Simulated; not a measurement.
**AlN with Mg replacing Al — gradients around a point defect**

Defect: Mg replacing Al, cell charge -1, 32 atoms; a supercell of AlN (wurtzite type, P6_3mc) built from an entry of the Crystallography Open Database (COD), with the ions relaxed around the defect (PBE).

```cif
data_MgAl15N16
_symmetry_space_group_name_H-M 'P3m1'
_symmetry_Int_Tables_number 156
_cell_length_a 6.2260
_cell_length_b 6.2260
_cell_length_c 9.9620
_cell_angle_alpha 90.000
_cell_angle_beta 90.000
_cell_angle_gamma 120.000
loop_
_atom_site_label
_atom_site_type_symbol
_atom_site_symmetry_multiplicity
_atom_site_Wyckoff_symbol
_atom_site_fract_x
_atom_site_fract_y
_atom_site_fract_z
Mg Mg 1 a 0.0000 0.0000 0.0007
Al2 Al 1 a 0.0000 0.0000 0.4976
Al3 Al 3 d 0.0047 0.5024 0.9972
Al4 Al 3 d 0.9996 0.4998 0.4999
Al9 Al 3 d 0.1663 0.8337 0.2502
Al10 Al 3 d 0.1672 0.8328 0.7510
Al15 Al 1 c 0.6667 0.3333 0.2472
Al16 Al 1 c 0.6667 0.3333 0.7508
N17 N 1 a 0.0000 0.0000 0.2054
N18 N 1 a 0.0000 0.0000 0.6890
N19 N 3 d 0.0005 0.5003 0.1907
N20 N 3 d 0.9981 0.4991 0.6888
N25 N 3 d 0.1680 0.8320 0.4418
N26 N 3 d 0.1741 0.8259 0.9368
N31 N 1 c 0.6667 0.3333 0.4388
N32 N 1 c 0.6667 0.3333 0.9413
```

One atom of each set is listed.

Method: Kohn–Sham DFT, PBE, plane waves and PAW, scalar-relativistic, 420 eV cutoff, Γ-centred 4×4×2 k-points, Fermi–Dirac smearing 0.01 eV, cell charge -1.

C_Q = eQV_zz/h, which is 24.18 MHz for Q = 1 b and V_zz = 10²¹ V/m²; η = (V_xx − V_yy)/V_zz.

Moments used: Q(25Mg) = 199.4 mb; Q(14N) = 20.44 mb; Q(27Al) = 146.6 mb.

The last gradient column comes from a run on the pure host: its own cell of 4 atoms at the same lattice, PBE, 12×12×7 k-points, ions relaxed with PBE. Small differences can come from the two k-meshes. Its pressure is 4 GPa.

Problem. List the sites by distance from the defect with their parameters.

Solution. The run is not spin-polarised.

| site | atoms alike | distance (Å) | V_zz (10²¹ V/m²) | η | C_Q (MHz) | V_zz (η) in the pure host |
| --- | --- | --- | --- | --- | --- | --- |
| Mg | 1 | 0.00 | 0.80 | 0.00 | 3.87 | Al 0.48 (0.00) |
| N26 | 3 | 1.98 | -2.08 | 0.22 | -1.03 | -0.017 (0.00) |
| N17 | 1 | 2.04 | -1.42 | 0.00 | -0.703 | -0.017 (0.00) |
| Al9 | 3 | 3.06 | -1.23 | 0.73 | -4.36 | 0.48 (0.00) |
| Al10 | 3 | 3.07 | -0.90 | 0.03 | -3.20 | 0.48 (0.00) |
| N18 | 1 | 3.11 | -0.094 | 0.00 | -0.046 | -0.017 (0.00) |
| Al3 | 3 | 3.11 | 1.79 | 0.23 | 6.33 | 0.48 (0.00) |
| N32 | 1 | 3.64 | 0.21 | 0.00 | 0.102 | -0.017 (0.00) |
| N19 | 3 | 3.64 | 0.097 | 0.97 | 0.048 | -0.017 (0.00) |
| N31 | 1 | 5.65 | -0.19 | 0.00 | -0.095 | -0.017 (0.00) |
| Al4 | 3 | 5.87 | 0.20 | 0.41 | 0.697 | 0.48 (0.00) |

The nearest sites are listed, then the nearest (where missing) and the farthest of each element: 11 of 16 sites, with |V_zz| up to 0.89 on the others.

Against the pure host, among the host's own atoms, the gradient tensor moves most on N26 at 1.98 Å, by 2.09 along its most changed direction (V_zz from -0.017 to -2.08); on Al4, the farthest listed (5.87 Å), it moves by 0.34. On Al9 the largest value lies along another axis than in the host, so the two V_zz can't be compared directly. On Al10 the defect's part outweighs the host's, and V_zz turns sign along the same axis.

The impurity has 4 N at 1.98–2.04 Å; also 1 N at 3.11 Å.

The defect repeats with the cell of 32 atoms, so it feels its images. Al3, N32, N19, N31 and Al4 lie about as near to a second image as to the first, so V_zz and η there (zeros too) aren't those beside a lone defect. The relaxation keeps the site symmetry 3m of the start, so the impurity can move only along its axis; a start off the site could end lower. A uniform background compensates the cell's charge. Where η is near 1 the sign of V_zz means little.

Of two timed runs behind this (inputs of 4 to 32 atoms), the shorter needed 25 s of wall time and the longer 1.7 min, on one thread of Arm Neoverse N1 or Arm Neoverse V1. Launch command: `dft run input.yaml --threads 1 --pin off --max-ram 3072MiB --backend cpu --events-out ev --progress --plain --runs-dir out`. The machines were shared with other jobs. The program was a development build.
